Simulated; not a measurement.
Computed with an electronic-structure code, DFT PBE, scalar-relativistic, plane waves, PAW. All cells share a 420 eV cutoff and Γ-centred k meshes spaced at most about 0.3 Å⁻¹ (about 0.25 or finer for metals, 2π included). No spin polarisation.

Temperature and zero-point effects are left out.

Two forms of V2N were relaxed alike.

A.

```xyz
3
Lattice="3.8090 0.0000 0.0000 0.0000 3.8090 0.0000 0.0000 0.0000 2.7019" Properties=species:S:1:pos:R:3 pbc="T T T"
V     0.0000    1.9045    1.3509
V     1.9045    0.0000    1.3509
N     1.9045    1.9045    1.3509
```

B.

```xyz
3
Lattice="2.8818 0.0000 0.0000 -1.4409 2.4958 0.0000 0.0000 0.0000 4.4219" Properties=species:S:1:pos:R:3 pbc="T T T"
V     1.4409    0.8319    1.1023
V     0.0000    1.6638    3.3196
N     0.0000    0.0000    0.0000
```

**Question.** Which is lower in energy, and by how much?

**Answer.** B is lower, by 0.95 eV/atom. A has space group P4/mmm (No. 123), 13.1 Å³/atom and no gap on its mesh; B has the anti-cadmium iodide type, space group P-3m1 (No. 164), 10.6 Å³/atom and no gap. Counting N atoms around V (those within 1.25 times the shortest such distance or 1.15 times the sum of covalent radii), A has V 2 and B has V 3. The denser one is the lower, and pressure would at first widen the difference. Origin: A, invented; B, invented, then shaken at random and relaxed again. The lowest form computed isn't among them: it has space group P-31m (No. 162), 10.5 Å³/atom, is reached from a Materials Project cell and lies 64 meV/atom below the best shown.

A magnetic state wasn't ruled out in cells without spin, among them P-3m1. Cells relaxed within their symmetry can be saddle points. Some candidate types were left out of the draw beforehand, so a known form may be missing.
